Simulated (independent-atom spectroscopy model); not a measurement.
## KScO₂: neutron scattering length density

Material: KScO₂, density 3.511 g/cm³ (from a DFT-relaxed cell). Calculated from tabulated bound coherent scattering lengths (real part) and cross sections, with absorption scaled as 1/v; nuclear scattering only.

Wavelength 2.5 Å.

```
Scattering length density                                : 4.99 × 10⁻⁶ Å⁻²
Critical q                                               : 0.0158 Å⁻¹
Absorption coefficient                                   : 0.750 cm⁻¹
Incoherent coefficient                                   : 0.0869 cm⁻¹
N × coherent cross section (no crystal structure)        : 0.531 cm⁻¹
1/e length, absorption and incoherent                    : 12.0 mm
X-ray scattering length density at Cu Kα (rₑNΣf₁, Henke) : 29.2 × 10⁻⁶ Å⁻²
```
